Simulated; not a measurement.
Two states of CrBrO

```xyz
6
Lattice="3.8480 0.0000 0.0000 0.0000 3.2194 0.0000 0.0000 0.0000 8.3275" Properties=species:S:1:pos:R:3 pbc="T T T"
Cr    0.9620    0.8049    0.8494
Cr    2.8860    2.4146    7.4781
O     0.9620    2.4146    8.0360
O     2.8860    0.8049    0.2915
Br    0.9620    2.4146    2.6648
Br    2.8860    0.8049    5.6627
```

The numbers come from plane-wave PAW DFT: PBE, with U_eff = 5.53 eV on Cr d (all-electron-ortho-atomic projectors), 420 eV, 5×6×3 Γ-centred k points, fermi-dirac occupations (width 0.1 eV). Nothing was relaxed.

State A: Cr1 up, Cr2 down (collinear spin). State B: Cr1 up, Cr2 up (collinear spin).

Compare the two self-consistent states.

State B is lower by 7.1 meV an atom at zero smearing.

| state | free energy (meV/atom) | largest moment in a small sphere (μB) | net moment (μB/cell) | gap on mesh (eV) | pressure (GPa) | largest force (eV/Å) |
| --- | --- | --- | --- | --- | --- | --- |
| A | 7.1 | 2.51 | 0.00 | 2.16 | 11.3 | 1.54 |
| B | 0.0 | 2.54 | 6.00 | 1.52 | 11.3 | 1.55 |

Origin: a database entry at a rescaled volume. Caveats: atoms or cell far from equilibrium; an odd or shifted mesh can miss the band edges, so this level's true gap may be smaller.

Timing: of two timed runs behind this (inputs of 6 atoms), the shorter needed 50 s of wall time and the longer 52 s, on one thread (processor not recorded). The program was a development build.
